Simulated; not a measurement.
# YSi (Cmcm): settings compared, part 2 of 2

The steps go on from the part before.

## (4) Band structure, BLYP

Input file input.yaml:

```yaml
crystal:
  lattice:
    - [2.1432990152, -5.2837738283, 0.0]
    - [2.1432990152, 5.2837738283, 0.0]
    - [0.0, 0.0, 3.83365494]
  atoms:
    - { symbol: "Y", position: [0.85937218, 0.14062782, 0.25] }
    - { symbol: "Y", position: [0.14062782, 0.85937218, 0.75] }
    - { symbol: Si, position: [0.57552388, 0.42447612, 0.25] }
    - { symbol: Si, position: [0.42447612, 0.57552388, 0.75] }
hamiltonian:
  xc: blyp
  pseudopotentials: { kind: paw }
kpoints:
  mp_grid: { grid: [7, 7, 7] }
  band_path:
    path:
      - [[0.0, 0.0, 0.0], [0.2911355301, 0.2911355301, 0.0], [0.0, 0.5, 0.0], [0.0, 0.5, 0.5], [0.2911355301, 0.2911355301, 0.5], [0.0, 0.0, 0.5], [0.0, 0.0, 0.0], [-0.5, 0.5, 0.0], [-0.2911355301, 0.7088644699, 0.0], [-0.2911355301, 0.7088644699, 0.5], [-0.5, 0.5, 0.5], [-0.5, 0.5, 0.0]]
      - [[0.0, 0.0, 0.5], [-0.5, 0.5, 0.5]]
    npoints: 14
scf:
  occupations: { method: fermi_dirac, width: 0.05 }
  n_extra_bands: 10
output:
  forces: true
  stress: true
  eigenvalues: true
  fatbands: false
  write_density: true
  write_potential: true
  elf: true
  volumetric_format: npy
```

Potentials or basis: built-in PAW.

On the command line:

```sh
> dft run input.yaml --threads 2 --pin off --max-ram 5632MiB --backend cpu --events-out ev --progress --plain --runs-dir out
```

Log:

```text
Warning: RAYON_NUM_THREADS=2 ignored (pool sized by the plan → 2); use --threads N
scf.n_extra_bands = 10 over 15 filled bands (N_el = 30.0): the run solves 25 bands
Engine: dft, x86_64-unknown-linux-gnu
Pseudopotentials: kind: paw
Pseudopotential: Y, paw, valence charge 11, recommended cutoff 420 eV (normal), Y.paw
Pseudopotential: Si, paw, valence charge 4, recommended cutoff 420 eV (normal), Si.paw
Functional definition: BLYP
  parameter beta = 0.0042
  parameter a = 0.04918
  parameter b = 0.132
  parameter c = 0.2533
  parameter d = 0.349
  exchange = b88_x(beta = beta)
  correlation = lyp_c(a = a, b = b, c = c, d = d)
Crystal: 4 atoms, lattice volume = 86.830 Å³
Basis set: ecut = 420 eV, 1711 PW (Γ), exchange–correlation on 80×80×54 points (8 copies of the dense FFT grid, shifted against one another)
Bands: 25, of which v1, the nominal top of the filled ones, is band 15 counted from 1 (14 counted from 0)
Symmetry: 8 space group operations
Space group: Cmcm (ITA 63), of the structure as read, at distance tolerance 4.4e-5 Å
k-points: 64 of 343
Non-local potential: Y, projectors of the file, l = 0: 3, l = 1: 2, l = 2: 2, l = 3: 1
Non-local potential: Si, projectors of the file, l = 0: 2, l = 1: 2, l = 2: 2
PAW form: soft (Blöchl's): semilocal exchange-correlation on the pseudo side does not see the compensation charge
PAW frozen core: Y, regenerated for the run's functional, and the local potential with it (the file was generated under x = pbe(κ = 0.804, μ = 0.2195149727645171), c = pbe(β = 0.06672455060314922))
PAW frozen core: Si, regenerated for the run's functional, and the local potential with it (the file was generated under x = pbe(κ = 0.804, μ = 0.2195149727645171), c = pbe(β = 0.06672455060314922))
PAW one-centre angular grid: Y, 590 points (default); XC on 64 Gauss nodes
PAW one-centre angular grid: Si, 110 points (default); XC on 64 Gauss nodes
Initial density: superposition of atomic densities (neutral atoms: chi_scale 0, normalization atom), corrected by the library's trained network
Initial wavefunctions: pseudopotential atomic-orbital guess
Functional: x = b88, c = lyp
SCF iter   1: F=—  HF=-9004.176719 eV  |F-HF|=—  |Δ(HF+E_count)|=         —  Δρ=7.70e-3  dr2=8.92e-2  ethr=1.77e-3  ⟨swp⟩=5.3  Hψ=7640  notcnv=0  defer=19
preconditioner: auto → Kerker (q_TF=auto, 2.285 Å⁻¹)  [metal: Δε(μ)=0.031 eV  Ē_g=7.168 eV  σ=0.050 eV  W_gap=0.15  n_scr=20 (ndim 8)  ℏωp=14.9 eV  f_vac=0.000  D(μ)=2.77/eV (n_scr^D=26)]
SCF iter   2: F=—  HF=-9004.157539 eV  |F-HF|=—  |Δ(HF+E_count)|=   1.92e-2  Δρ=4.46e-3  dr2=2.97e-2  ethr=2.97e-4  ⟨swp⟩=1.4  Hψ=2177  notcnv=0  defer=153
SCF iter   3: F=—  HF=-9004.149691 eV  |F-HF|=—  |Δ(HF+E_count)|=   7.85e-3  Δρ=6.92e-4  dr2=4.42e-4  ethr=9.91e-5  ⟨swp⟩=2.0  Hψ=2324  notcnv=0  defer=157
SCF iter   4: F=—  HF=-9004.149689 eV  |F-HF|=—  |Δ(HF+E_count)|=   1.55e-6  Δρ=1.59e-4  dr2=2.79e-5  ethr=1.47e-6  ⟨swp⟩=2.2  Hψ=1962  notcnv=0  defer=157
SCF iter   5: F=—  HF=-9004.149695 eV  |F-HF|=—  |Δ(HF+E_count)|=   5.77e-6  Δρ=4.30e-5  dr2=1.88e-6  ethr=9.29e-8  ⟨swp⟩=3.0  Hψ=2289  notcnv=0  defer=157
SCF iter   6: F=—  HF=-9004.149696 eV  |F-HF|=—  |Δ(HF+E_count)|=   1.12e-6  Δρ=9.23e-6  dr2=1.11e-7  ethr=6.28e-9  ⟨swp⟩=2.2  Hψ=1912  notcnv=0  defer=157
SCF iter   7: F=-9004.149696 eV  HF=-9004.149696 eV  |F-HF|=2.32e-9  |Δ(HF+E_count)|=   6.40e-8  Δρ=2.05e-6  dr2=4.72e-9  ethr=3.33e-10  ⟨swp⟩=12.0  Hψ=9276  notcnv=0
SCF 1 converged in 7 iterations: F = -9004.149696 eV  dr2 = 4.72e-9
NSCF: frozen V_eff on 170 k-points
SCF converged after 7 iterations
Free energy (F): -9004.149696 eV
Harris-Foulkes:  -9004.149696 eV  (|F-HF|=2.32e-9)
Internal energy: -9004.126442 eV  (E = F + TS)
E sigma→0 (E₀):  -9004.138069 eV
Entropy (-TS):   -0.023254 eV (-5.814 meV/atom)
Fermi energy:    11.031254 eV
--- Per-component energies (eV) ---
  E_band       = -162.455572
  E_kinetic    = 697.136469
  E_local      = -1195.232833  (includes V_loc(G=0)·N_el)
  E_nonlocal   = 154.139413
  E_hartree    = 389.963944
  E_xc         = -452.747369
  E_vxc        = -485.513540  (∫ρ·V_xc dr)
  E_paw        = -6716.549540  (= ΣΔE_a)
  E_vpaw       = -112.913203  (= ΣTr[D̂ρ^β])
  E_aug_tail   = 0.000017  (compensation charges beyond the density's cutoff)
  E_ewald      = -1881.020594
  E_core_change = 0.184050  (= ΣΔE_core)
  E_smearing   = -0.023254  (= −TS)
  E_closure    = 0.000000  (closes the sum)
  Σ components = -9004.149696   (vs F -9004.149696, Δ=0.00e0)
--- Forces (eV/Å), atoms counted from 1 ---
  atom   1  Y      0.00000000     0.03358897     0.00000000
  atom   2  Y      0.00000000    -0.03358897     0.00000000
  atom   3  Si     0.00000000    -0.21184948     0.00000000
  atom   4  Si     0.00000000     0.21184948     0.00000000
  max |Σ_I F_I| component: 0.00e0 eV/Å
--- Stress (GPa, compression-positive) ---
        3.449186       0.000000       0.000000
        0.000000       2.996572       0.000000
        0.000000       0.000000       3.853662
  P = ⅓ Tr σ = 3.4331 GPa (34.331 kbar)
--- Band table (eV; the first three rows and the last of 64) ---
  k-point 0: bands = ["-31.4903", "-31.4324", "-11.7207", "-11.5374", "-11.4760", "-11.4621", "-11.3292", "-11.3072", "0.5877", "4.9334", "8.2360", "8.6292", "9.3109", "9.8131", "11.2839", "11.7135", "12.6901", "13.4749", "13.4916", "13.9323", "14.0441", "14.2698", "14.4196", "16.0324", "16.1947"]
  k-point 1: bands = ["-31.4856", "-31.4334", "-11.6986", "-11.5296", "-11.5019", "-11.4616", "-11.3510", "-11.3455", "0.8010", "4.9816", "8.0386", "8.4109", "8.6049", "10.7977", "10.8959", "11.0927", "12.4029", "13.2471", "13.4867", "13.9732", "14.2778", "15.1643", "15.1768", "16.0426", "16.1640"]
  k-point 2: bands = ["-31.4735", "-31.4374", "-11.6381", "-11.5549", "-11.5098", "-11.4627", "-11.4521", "-11.3930", "1.4183", "4.6863", "7.1630", "8.5838", "8.8013", "9.8365", "10.2170", "11.0082", "12.7354", "13.1686", "13.6802", "14.3795", "14.7287", "15.7139", "15.8444", "16.5201", "16.6993"]
  k-point 63: bands = ["-31.4536", "-31.4506", "-11.7244", "-11.7056", "-11.4983", "-11.4602", "-11.3685", "-11.3495", "2.6247", "3.8019", "6.7083", "7.7817", "9.1202", "9.4727", "10.6186", "11.1646", "12.2373", "12.8780", "13.0227", "13.3777", "14.8749", "15.2165", "16.2760", "17.0148", "17.8802"]
```

rho_z.tsv:

```text
# z_ang	rho[e/angstrom^3]
# format = dft-planar-average/11
# lattice	2.143299015	-5.283773828	0.000000000
# lattice	2.143299015	5.283773828	0.000000000
# lattice	0.000000000	0.000000000	3.833654940
# sites	4
# site	39	2.143299015	-3.797682639	0.958413735
# site	39	2.143299015	3.797682639	2.875241205
# site	14	2.143299015	-0.798102201	0.958413735
# site	14	2.143299015	0.798102201	2.875241205
0.000000	2.207004e-1
0.141987	2.348320e-1
0.283974	2.745207e-1
0.425962	3.306847e-1
0.567949	3.876148e-1
0.709936	4.295832e-1
[... 19 lines left out ...]
3.549681	2.745207e-1
3.691668	2.348320e-1
```

Run time: 4.9 s. Hardware: 2 threads of Intel Xeon Platinum 8488C (Sapphire Rapids), shared host; peak memory 0.55 GiB.

What came out:

| Item | Value |
| --- | --- |
| Free energy | -9004.1497 eV |
| Pressure | 3.4 GPa |
| Largest force | 0.212 eV/Å |
| Band gap on the k mesh | none (metal or under the smearing width) |

Forces on the atoms (eV/Å):
```
Y    0.000  0.034  0.000
Y    0.000 -0.034  0.000
Si   0.000 -0.212  0.000
Si   0.000  0.212  0.000
```

Levels at the corners of the path, in eV from the Fermi level:
```
point  band 13  band 14  band 15  band 16  band 17  band 18
    Γ    -1.72    -1.22     0.25     0.68     1.66     2.44
    X    -2.18    -1.89     0.55     0.63     1.23     1.54
    S    -2.39    -1.78     0.32     0.83     1.33     2.18
    R    -2.24    -2.24    -0.37    -0.37     2.97     2.97
    A    -2.07    -2.07    -0.21    -0.21     2.20     2.20
    Z    -2.18    -2.18    -0.97    -0.97     2.93     2.93
    Γ    -1.72    -1.22     0.25     0.68     1.66     2.44
    Y    -1.92    -1.05    -0.68     1.35     1.66     1.85
   X1    -2.18    -1.89     0.55     0.63     1.23     1.54
   A1    -2.07    -2.07    -0.21    -0.21     2.20     2.20
    T    -1.75    -1.75    -0.08    -0.08     1.48     1.48
    Y    -1.92    -1.05    -0.68     1.35     1.66     1.85
    Z    -2.18    -2.18    -0.97    -0.97     2.93     2.93
    T    -1.75    -1.75    -0.08    -0.08     1.48     1.48
```

Caveat: the PAW data sets come from PBE, with cores solved anew for the run's functional, which leaves a small shift of forces and pressure.

## (5) Phonons, LDA

Input file input.yaml:

```yaml
crystal:
  lattice:
    - [2.1432990152, -5.2837738283, 0.0]
    - [2.1432990152, 5.2837738283, 0.0]
    - [0.0, 0.0, 3.83365494]
  atoms:
    - { symbol: "Y", position: [0.85937218, 0.14062782, 0.25] }
    - { symbol: "Y", position: [0.14062782, 0.85937218, 0.75] }
    - { symbol: Si, position: [0.57552388, 0.42447612, 0.25] }
    - { symbol: Si, position: [0.42447612, 0.57552388, 0.75] }
hamiltonian:
  xc: lda
  pseudopotentials: { kind: paw }
kpoints:
  mp_grid: { grid: [5, 5, 5] }
scf:
  occupations: { method: fermi_dirac, width: 0.05 }
phonons:
  method: dfpt
```

Potentials or basis: built-in PAW.

On the command line:

```sh
> dft run input.yaml --threads 2 --pin off --max-ram 5632MiB --backend cpu --events-out ev --progress --plain --runs-dir out
```

Log:

```text
Warning: RAYON_NUM_THREADS=2 ignored (pool sized by the plan → 2); use --threads N
zone centre: on kpoints.mp_grid the ground state, and the responses unless they are solved on pairs of k-points, stand on 27 of the mesh's 125 k-points, reduced under 4 symmetry operations, with k and −k counted as one. Each operation leaves every solved displacement unchanged or reverses it
[... 4 set-up lines as earlier in the session ...]
Functional definition: SPW92
  exchange = slater_x
  correlation = pw_c
Crystal: 4 atoms, lattice volume = 86.830 Å³
Basis set: ecut = 420 eV, 1711 PW (Γ), exchange–correlation on 80×80×60 points (8 copies of the dense FFT grid, shifted against one another)
Bands: 19, of which v1, the nominal top of the filled ones, is band 15 counted from 1 (14 counted from 0)
[... 1 set-up line as earlier in the session ...]
k-points: 27 of 125 (irreducible under 4 space group operations, time reversal used)
[... 5 set-up lines as earlier in the session ...]
[... 24 lines left out ...]
Fermi energy:    10.122473 eV
--- Per-component energies (eV) ---
  E_band       = -179.960241
  E_kinetic    = 694.900374
  E_local      = -1199.962623  (includes V_loc(G=0)·N_el)
  E_nonlocal   = 160.572149
  E_hartree    = 388.876764
  E_xc         = -455.473655
  E_vxc        = -494.569712  (∫ρ·V_xc dr)
  E_paw        = -6420.774832  (= ΣΔE_a)
  E_vpaw       = -118.653962  (= ΣTr[D̂ρ^β])
  E_aug_tail   = 0.000014  (compensation charges beyond the density's cutoff)
  E_ewald      = -1881.020594
  E_core_change = 0.827833  (= ΣΔE_core)
  E_smearing   = -0.027103  (= −TS)
  E_closure    = 0.000000  (closes the sum)
  Σ components = -8712.081672   (vs F -8712.081672, Δ=0.00e0)
--- Band table (eV; the first three rows and the last of 27) ---
  k-point 0: bands = ["-31.9032", "-31.8428", "-12.2066", "-12.0162", "-11.9470", "-11.9376", "-11.7952", "-11.7699", "-0.1115", "4.2808", "7.4493", "7.9198", "8.6190", "8.9778", "10.4489", "10.9840", "11.9506", "12.7725", "12.7955"]
  k-point 1: bands = ["-31.8939", "-31.8450", "-12.1620", "-12.0007", "-11.9961", "-11.9370", "-11.8550", "-11.8286", "0.3070", "4.3284", "6.7683", "7.7857", "7.8825", "9.7361", "10.0154", "10.2797", "11.5865", "12.3102", "12.8129"]
  k-point 2: bands = ["-31.8732", "-31.8545", "-12.0582", "-12.0513", "-12.0042", "-11.9681", "-11.9437", "-11.9221", "1.4815", "3.1758", "6.6721", "7.9525", "7.9831", "8.5060", "8.9536", "9.7102", "12.7597", "12.9479", "13.3311"]
  k-point 26: bands = ["-31.8667", "-31.8608", "-12.2028", "-12.1701", "-11.9837", "-11.9292", "-11.8482", "-11.8140", "1.7282", "3.3839", "5.7893", "7.2979", "8.3629", "8.8721", "9.6997", "10.4280", "11.4316", "12.1996", "12.5311"]
--- Phonons (Γ-DFPT): 6 representative perturbations + reference, on 27 of 125 k-points (Σ response iterations 18) ---
  k mesh reduced under 4 symmetry operations, with k and −k counted as one. Each operation leaves every solved displacement unchanged or reverses it
  ASR residual: 7.958e-5 → 0.000e0 eV/Å²; symmetrization residual: 9.688e-6 eV/Å²
  ASR residual per site (eV/Å²): 7.96e-5 7.96e-5 1.47e-5 1.47e-5
  Γ frequencies (cm⁻¹): 0.00 0.00 0.00 141.61 149.55 159.98 213.78 237.70 267.83 272.65 322.01 330.69
  non-analytic LO–TO correction: not included (Born effective charges unavailable; polar crystals: no LO–TO splitting at Γ)
```

Run time: 12 s. Hardware: 2 threads of Intel Xeon Platinum 8488C (Sapphire Rapids), shared host; peak memory 0.54 GiB.

Results:

```
Free energy                   : -8712.0817 eV
Band gap on the k mesh        : none (metal or under the smearing width)
Highest phonon frequency at Γ : 331 cm⁻¹
```

Phonon frequencies in cm⁻¹ (negative: imaginary):
```tsv
q point	frequencies
(0.000, 0.000, 0.000)	0 0 0 142 150 160 214 238 268 273 322 331
```

Caveat: the PAW data sets come from PBE, with cores solved anew for the run's functional, which leaves a small shift of forces and pressure.

## (6) Overview

| task | level | k mesh | points for each segment of the path | gap on the mesh (eV) | pressure (GPa) | largest force (eV/Å) |
| --- | --- | --- | --- | --- | --- | --- |
| band structure | RPBE | 7 × 7 × 7 | 14 | none | 1.9 | 0.05 |
| band structure | revPBE | 7 × 7 × 7 | 14 | none | 1.4 | 0.05 |
| band structure | BLYP | 7 × 7 × 7 | 14 | none | 3.4 | 0.21 |
| phonons | LDA | 5 × 5 × 5 | - | none | - | - |

Alike in all rows: potentials or basis built-in PAW; no spin polarisation; cell as given; cutoff (eV) 420; smearing fermi-dirac 0.05 eV.

Every run on the cell as given and a fine mesh finds a metal. The pressure there spans 1.4 GPa (revPBE) to 3.4 GPa (BLYP); a positive pressure means that this level wants a larger cell, a negative one a smaller.

Caveats: the PAW data sets come from PBE, with cores solved anew for the run's functional, which leaves a small shift of forces and pressure.

Absolute energies hang on the potentials; compare differences alone.
